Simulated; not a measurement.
# InP (Fm-3m): reference runs

Reference runs on InP: the cell as given and a disturbed copy.

All numbers are computed with an electronic-structure code; they aren't measurements. Logs are shortened: lines on timing, memory, paths and dates and some standing lists are left out, and cuts for length are marked.

### 1 The structure

It takes space group Fm-3m (No. 225, cubic). The conventional cell has a = 5.538 Å, b = 5.538 Å, c = 5.538 Å, α = 90.00°, β = 90.00°, γ = 90.00°. In (site symmetry m-3m) is surrounded by 6 P at 2.77 Å. P (site symmetry m-3m) has 6 In at 2.77 Å as nearest neighbours.

Measurements of this composition are mostly on another form, of space group No. 216.

### 2 Single point, PBE

Contents of input.yaml:

```yaml
crystal:
  lattice:
    - [0.0, 2.768834, 2.768834]
    - [2.768834, 0.0, 2.768834]
    - [2.768834, 2.768834, 0.0]
  atoms:
    - { symbol: In, position: [0.0, 0.0, 0.0] }
    - { symbol: P, position: [0.5, 0.5, 0.5] }
hamiltonian:
  xc: pbe
  pseudopotentials: { kind: paw }
kpoints:
  mp_grid: { grid: [8, 8, 8] }
scf:
  occupations: { method: fermi_dirac, width: 0.05 }
output:
  forces: true
  stress: true
  eigenvalues: true
```

Potentials or basis: built-in PAW.

The run is started by

```bash
$ dft run input.yaml --threads 2 --pin off --max-ram 5120MiB --backend cpu --events-out ev --progress --plain --runs-dir out
```

Output:

```text
Warning: RAYON_NUM_THREADS=2 ignored (pool sized by the plan → 2); use --threads N
Engine: dft, x86_64-unknown-linux-gnu
Pseudopotentials: kind: paw
Pseudopotential: In, paw, valence charge 13, recommended cutoff 420 eV (normal), In.paw
Pseudopotential: P, paw, valence charge 5, recommended cutoff 420 eV (normal), P.paw
Functional definition: PBE
  parameter kappa = 0.804
  parameter beta = 0.06672455060314922
  exchange = pbe_x(kappa = kappa, mu = beta*pi^2/3)
  correlation = pbe_c(beta = beta)
Crystal: 2 atoms, lattice volume = 42.454 Å³
Basis set: ecut = 420 eV, 869 PW (Γ), exchange–correlation on 54×54×54 points (8 copies of the dense FFT grid, shifted against one another)
Bands: 13, of which v1, the nominal top of the filled ones, is band 9 counted from 1 (8 counted from 0)
Symmetry: 48 space group operations
Space group: Fm-3m (ITA 225), of the structure as read, at distance tolerance 3.5e-5 Å
k-points: 29 of 512
Non-local potential: In, projectors of the file, l = 0: 2, l = 1: 2, l = 2: 2, l = 3: 2
Non-local potential: P, projectors of the file, l = 0: 2, l = 1: 2, l = 2: 2
PAW form: soft (Blöchl's): semilocal exchange-correlation on the pseudo side does not see the compensation charge
PAW one-centre angular grid: In, 590 points (default); XC on 64 Gauss nodes
PAW one-centre angular grid: P, 110 points (default); XC on 64 Gauss nodes
Initial density: superposition of atomic densities (neutral atoms: chi_scale 0, normalization atom), corrected by the library's trained network
Initial wavefunctions: pseudopotential atomic-orbital guess
Functional: x = pbe(κ = 0.804, μ = 0.2195149727645171), c = pbe(β = 0.06672455060314922)
SCF iter   1: F=—  HF=-6353.516658 eV  |F-HF|=—  |Δ(HF+E_count)|=         —  Δρ=1.91e-3  dr2=2.77e-3  ethr=1.77e-3  ⟨swp⟩=6.3  Hψ=2471  notcnv=0
preconditioner: auto → Kerker (q_TF=auto, 2.365 Å⁻¹)  [metal: Δε(μ)=0.066 eV  Ē_g=14.776 eV  σ=0.050 eV  W_gap=0.32  n_scr=14 (ndim 8)  ℏωp=24.2 eV  f_vac=0.000  D(μ)=1.54/eV (n_scr^D=14)]
SCF iter   2: F=—  HF=-6353.515245 eV  |F-HF|=—  |Δ(HF+E_count)|=   1.41e-3  Δρ=1.03e-3  dr2=7.17e-4  ethr=1.54e-5  ⟨swp⟩=2.4  Hψ=880  notcnv=0
SCF iter   3: F=—  HF=-6353.515158 eV  |F-HF|=—  |Δ(HF+E_count)|=   8.73e-5  Δρ=4.11e-4  dr2=9.64e-5  ethr=3.99e-6  ⟨swp⟩=2.5  Hψ=641  notcnv=0
SCF iter   4: F=—  HF=-6353.515173 eV  |F-HF|=—  |Δ(HF+E_count)|=   1.49e-5  Δρ=2.12e-4  dr2=1.58e-5  ethr=5.36e-7  ⟨swp⟩=2.1  Hψ=457  notcnv=0
SCF iter   5: F=—  HF=-6353.515181 eV  |F-HF|=—  |Δ(HF+E_count)|=   8.71e-6  Δρ=6.17e-5  dr2=1.33e-6  ethr=8.77e-8  ⟨swp⟩=2.0  Hψ=632  notcnv=0
SCF iter   6: F=—  HF=-6353.515181 eV  |F-HF|=—  |Δ(HF+E_count)|=   1.32e-7  Δρ=1.79e-5  dr2=1.13e-7  ethr=7.40e-9  ⟨swp⟩=2.2  Hψ=652  notcnv=0
SCF iter   7: F=-6353.515181 eV  HF=-6353.515181 eV  |F-HF|=1.45e-9  |Δ(HF+E_count)|=   2.44e-8  Δρ=2.42e-6  dr2=2.19e-9  ethr=5.56e-10  ⟨swp⟩=5.9  Hψ=1690  notcnv=0
SCF 1 converged in 7 iterations: F = -6353.515181 eV  dr2 = 2.19e-9
SCF converged after 7 iterations
Free energy (F): -6353.515181 eV
Harris-Foulkes:  -6353.515181 eV  (|F-HF|=1.45e-9)
Internal energy: -6353.503555 eV  (E = F + TS)
E sigma→0 (E₀):  -6353.509368 eV
Entropy (-TS):   -0.011626 eV (-5.813 meV/atom)
Fermi energy:    9.297056 eV
--- Per-component energies (eV) ---
  E_band       = -13.728415
  E_kinetic    = 311.915194
  E_local      = -1194.642575  (includes V_loc(G=0)·N_el)
  E_nonlocal   = 401.662882
  E_hartree    = 469.308563
  E_xc         = -276.076515
  E_vxc        = -159.245097  (∫ρ·V_xc dr)
  E_paw        = -4725.044980  (= ΣΔE_a)
  E_vpaw       = -312.037797  (= ΣTr[D̂ρ^β])
  E_aug_tail   = 0.000029  (compensation charges beyond the density's cutoff)
  E_ewald      = -1340.626153
  E_smearing   = -0.011626  (= −TS)
  E_closure    = -0.000000  (closes the sum)
  Σ components = -6353.515181   (vs F -6353.515181, Δ=0.00e0)
--- Forces (eV/Å), atoms counted from 1 ---
  atom   1  In    -0.00000000     0.00000000     0.00000000
  atom   2  P      0.00000000     0.00000000    -0.00000000
  max |Σ_I F_I| component: 1.59e-30 eV/Å
--- Stress (GPa, compression-positive) ---
       -0.039250      -0.000000      -0.000000
        0.000000      -0.039250      -0.000000
        0.000000       0.000000      -0.039250
  P = ⅓ Tr σ = -0.0392 GPa (-0.392 kbar)
--- Band table (eV; the first three rows and the last of 29) ---
  k-point 0: bands = ["-5.0506", "-5.0506", "-5.0319", "-5.0319", "-5.0319", "-2.8097", "8.9245", "8.9245", "8.9245", "9.7232", "16.2760", "16.2760", "16.2760"]
  k-point 1: bands = ["-5.0582", "-5.0582", "-5.0323", "-5.0214", "-5.0214", "-2.6154", "7.2227", "8.9569", "8.9569", "11.1176", "15.3226", "15.7916", "15.7916"]
  k-point 2: bands = ["-5.0803", "-5.0803", "-5.0352", "-4.9922", "-4.9922", "-2.0540", "5.1784", "9.0678", "9.0678", "11.9493", "14.2226", "14.2226", "14.6146"]
  k-point 28: bands = ["-5.2748", "-5.0547", "-5.0075", "-5.0075", "-4.9192", "0.4118", "4.4819", "5.3230", "5.3230", "11.5862", "13.7764", "15.9108", "15.9108"]
```

Wall time 0.8 s (2 threads of Intel Xeon Platinum 8259CL at 2.50GHz (Skylake/Cascade Lake), shared host); peak memory 0.43 GiB.

What came out:

- Free energy: -6353.5152 eV
- Pressure: 0.0 GPa
- Band gap on the k mesh: none (metal or under the smearing width)

### 3 Single point, PBE (atoms moved at random, drawn with an rms of 0.05 Å)

input.yaml: that of step 2 with these lines changed.

```diff
@@ -6,4 +6,4 @@
   atoms:
-    - { symbol: In, position: [0.0, 0.0, 0.0] }
-    - { symbol: P, position: [0.5, 0.5, 0.5] }
+    - { symbol: In, position: [-0.016331, 0.003569, 0.005867] }
+    - { symbol: P, position: [0.515029, 0.501587, 0.487724] }
 hamiltonian:
@@ -19 +19,5 @@
   eigenvalues: true
+  write_density: true
+  write_potential: true
+  elf: true
+  volumetric_format: npy
```

Potentials or basis: built-in PAW.

The run is started by

```bash
$ dft run input.yaml --threads 2 --pin off --max-ram 5120MiB --backend cpu --events-out ev --progress --plain --runs-dir out
```

Output:

```text
Warning: RAYON_NUM_THREADS=2 ignored (pool sized by the plan → 2); use --threads N
[... 9 set-up lines as earlier in the session ...]
Crystal: 2 atoms, lattice volume = 42.454 Å³
Basis set: ecut = 420 eV, 869 PW (Γ), exchange–correlation on 54×54×54 points (8 copies of the dense FFT grid, shifted against one another)
Bands: 13, of which v1, the nominal top of the filled ones, is band 9 counted from 1 (8 counted from 0)
Symmetry: 1 space group operations
Space group: P1 (ITA 1), of the structure as read, at distance tolerance 3.5e-5 Å
k-points: 260 of 512 (time reversal used)
[... 8 set-up lines as earlier in the session ...]
SCF iter   1: F=—  HF=-6353.506246 eV  |F-HF|=—  |Δ(HF+E_count)|=         —  Δρ=1.78e-3  dr2=2.24e-3  ethr=1.77e-3  ⟨swp⟩=6.3  Hψ=22492  notcnv=0
preconditioner: auto → Kerker (q_TF=auto, 2.365 Å⁻¹)  [metal: Δε(μ)=0.037 eV  Ē_g=14.782 eV  σ=0.050 eV  W_gap=0.18  n_scr=14 (ndim 8)  ℏωp=24.2 eV  f_vac=0.000  D(μ)=1.41/eV (n_scr^D=14)]
SCF iter   2: F=—  HF=-6353.504980 eV  |F-HF|=—  |Δ(HF+E_count)|=   1.27e-3  Δρ=9.83e-4  dr2=6.39e-4  ethr=1.24e-5  ⟨swp⟩=2.4  Hψ=7876  notcnv=0
SCF iter   3: F=—  HF=-6353.504914 eV  |F-HF|=—  |Δ(HF+E_count)|=   6.57e-5  Δρ=4.12e-4  dr2=9.97e-5  ethr=3.55e-6  ⟨swp⟩=2.3  Hψ=5714  notcnv=0
SCF iter   4: F=—  HF=-6353.504931 eV  |F-HF|=—  |Δ(HF+E_count)|=   1.70e-5  Δρ=2.10e-4  dr2=1.48e-5  ethr=5.54e-7  ⟨swp⟩=2.0  Hψ=4092  notcnv=0
SCF iter   5: F=—  HF=-6353.504939 eV  |F-HF|=—  |Δ(HF+E_count)|=   7.44e-6  Δρ=5.64e-5  dr2=1.12e-6  ethr=8.23e-8  ⟨swp⟩=2.0  Hψ=5760  notcnv=0
SCF iter   6: F=—  HF=-6353.504939 eV  |F-HF|=—  |Δ(HF+E_count)|=   4.34e-8  Δρ=1.80e-5  dr2=1.10e-7  ethr=6.21e-9  ⟨swp⟩=2.3  Hψ=5827  notcnv=0
SCF iter   7: F=-6353.504939 eV  HF=-6353.504939 eV  |F-HF|=2.60e-9  |Δ(HF+E_count)|=   2.21e-8  Δρ=3.19e-6  dr2=3.62e-9  ethr=5.56e-10  ⟨swp⟩=9.6  Hψ=23727  notcnv=0
SCF 1 converged in 7 iterations: F = -6353.504939 eV  dr2 = 3.62e-9
SCF converged after 7 iterations
Free energy (F): -6353.504939 eV
Harris-Foulkes:  -6353.504939 eV  (|F-HF|=2.60e-9)
Internal energy: -6353.494065 eV  (E = F + TS)
E sigma→0 (E₀):  -6353.499502 eV
Entropy (-TS):   -0.010873 eV (-5.437 meV/atom)
Fermi energy:    9.294289 eV
--- Per-component energies (eV) ---
  E_band       = -13.810602
  E_kinetic    = 312.020948
  E_local      = -1195.656815  (includes V_loc(G=0)·N_el)
  E_nonlocal   = 401.689808
  E_hartree    = 469.742757
  E_xc         = -276.109530
  E_vxc        = -159.288442  (∫ρ·V_xc dr)
  E_paw        = -4725.064967  (= ΣΔE_a)
  E_vpaw       = -312.063957  (= ΣTr[D̂ρ^β])
  E_aug_tail   = 0.000029  (compensation charges beyond the density's cutoff)
  E_ewald      = -1340.116293
  E_smearing   = -0.010873  (= −TS)
  E_closure    = 0.000000  (closes the sum)
  Σ components = -6353.504939   (vs F -6353.504939, Δ=0.00e0)
--- Forces (eV/Å), atoms counted from 1 ---
  atom   1  In    -0.10033000     0.06422734     0.15394967
  atom   2  P      0.10033096    -0.06422796    -0.15395108
  max |Σ_I F_I| component: 1.41e-6 eV/Å
--- Stress (GPa, compression-positive) ---
        0.177353       0.016637       0.037867
        0.016637      -0.057889      -0.024672
        0.037867      -0.024672       0.647430
  P = ⅓ Tr σ = 0.2556 GPa (2.556 kbar)
--- Band table (eV; the first three rows and the last of 260) ---
  k-point 0: bands = ["-5.0602", "-5.0567", "-5.0398", "-5.0380", "-5.0365", "-2.8152", "8.9182", "8.9315", "8.9484", "9.7265", "16.1489", "16.2093", "16.2646"]
  k-point 1: bands = ["-5.0678", "-5.0649", "-5.0383", "-5.0289", "-5.0262", "-2.6203", "7.2291", "8.9488", "8.9764", "11.1169", "15.2776", "15.7504", "15.8005"]
  k-point 2: bands = ["-5.0900", "-5.0873", "-5.0413", "-4.9996", "-4.9972", "-2.0575", "5.1835", "9.0514", "9.0784", "11.9392", "14.2279", "14.2499", "14.6102"]
  k-point 259: bands = ["-5.1239", "-5.1185", "-5.0479", "-4.9570", "-4.9546", "-0.7265", "2.5546", "9.3147", "9.3332", "11.7021", "12.6260", "12.6463", "14.3848"]
```

rho_z.tsv:

```text
# z_ang	rho[e/angstrom^3]
# format = dft-planar-average/11
# lattice	0.000000000	2.768834000	2.768834000
# lattice	2.768834000	0.000000000	2.768834000
# lattice	2.768834000	2.768834000	0.000000000
# sites	2
# site	49	0.026126718	-0.028973079	-0.035335860
# site	15	2.739237933	2.776456600	2.814840946
0.000000	9.092099e-1
0.145027	8.840369e-1
0.290054	7.894183e-1
0.435080	6.561959e-1
0.580107	5.204015e-1
0.725134	4.093554e-1
[... 19 lines left out ...]
3.625669	7.402695e-1
3.770696	8.554497e-1
```

v_z.tsv:

```text
# z_ang	v_es[eV]	v_tot[eV]
# format = dft-planar-average/11
# xc	pbe
# density_cutoff_ev	1680
# datasets	In=:simpson_from_first_knot:soft	P=:simpson_from_first_knot:soft
# lattice	0.000000000	2.768834000	2.768834000
# lattice	2.768834000	0.000000000	2.768834000
# lattice	2.768834000	2.768834000	0.000000000
# sites	2
# site	49	0.026126718	-0.028973079	-0.035335860
# site	15	2.739237933	2.776456600	2.814840946
0.000000	1.902986e0	-9.503118e0
0.145027	1.965986e0	-9.447171e0
0.290054	2.281112e0	-9.047887e0
0.435080	2.840421e0	-8.314749e0
0.580107	3.600966e0	-7.307673e0
0.725134	4.467724e0	-6.153701e0
[... 19 lines left out ...]
3.625669	2.549611e0	-8.578400e0
3.770696	2.094105e0	-9.216025e0
```

Run time: 8.9 s. Hardware: 2 threads of Intel Xeon Platinum 8259CL at 2.50GHz (Skylake/Cascade Lake), shared host; peak memory 0.59 GiB.

Results:

| Quantity | Value |
| --- | --- |
| Free energy | -6353.5049 eV |
| Pressure | 0.3 GPa |
| Largest force | 0.195 eV/Å |
| Band gap on the k mesh | none (metal or under the smearing width) |

Forces on the atoms (eV/Å):
```
In  -0.100  0.064  0.154
P    0.100 -0.064 -0.154
```

Stress tensor (GPa, compression positive):
```
 0.18  0.02  0.04
 0.02 -0.06 -0.02
 0.04 -0.02  0.65
```
